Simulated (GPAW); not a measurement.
Input of a GPAW 26.7.0 run:

The input run.py:

```python
from ase import Atoms
from ase.eos import EquationOfState
from ase.io import Trajectory
from ase.units import GPa
from gpaw import GPAW, PW

atoms = Atoms(['Ni', 'Al'],
              cell=[[2.881, 0.0, 0.0],
                    [0.0, 2.881, 0.0],
                    [0.0, 0.0, 2.881]],
              scaled_positions=[[0.5, 0.5, 0.5],
                                [0.0, 0.0, 0.0]],
              pbc=True)
atoms.set_initial_magnetic_moments([1.0, 0.0])

traj = Trajectory('eos.traj', 'w')
volumes, energies = [], []
for x in [0.94, 0.96, 0.98, 1.0, 1.02, 1.04, 1.06]:
    a = atoms.copy()
    a.set_cell(atoms.cell * x**(1 / 3), scale_atoms=True)
    calc = GPAW(mode=PW(600),
                xc='M06-L',
                kpts={'size': (7, 7, 7), 'gamma': True},
                occupations={'name': 'fermi-dirac', 'width': 0.05},
                nbands=20,
                convergence={'density': 1e-05, 'energy': 1e-05},
                maxiter=150,
                txt=f'eos-{x:.2f}.txt')
    a.calc = calc
    energies.append(a.get_potential_energy(force_consistent=True))
    volumes.append(a.get_volume())
    p = -a.get_stress()[:3].mean() / GPa
    calc.write(f'eos-{x:.2f}.gpw')
    traj.write(a)
    print(f'{x:.2f} {volumes[-1]:10.4f} A^3 {energies[-1]:14.6f} eV {p:9.3f} GPa', flush=True)

v0, e0, B = EquationOfState(volumes, energies, eos='birchmurnaghan').fit()
print(f'V0 = {v0:.4f} A^3, E0 = {e0:.6f} eV, B0 = {B / GPa:.2f} GPa')
```

Potentials or basis: GPAW PAW data sets (gpaw-data 1.2.1), pw.

Run with:

```console
$ OMP_NUM_THREADS=1 python run.py
```

(1) Predict the equilibrium volume.

(2) What does it give for the bulk modulus?

Answers

(1) 11.39 Å³/atom (rough: see the caveat).

(2) 200 GPa (rough).

Caveat: the PAW data sets were made with another functional, which shifts forces and pressure a little.

Run time: a run of the M06-L equation of state behind this (2 atoms in its input) took 12 min of wall time on one thread of Arm Neoverse V1. The host was shared with other jobs, which can slow a run.
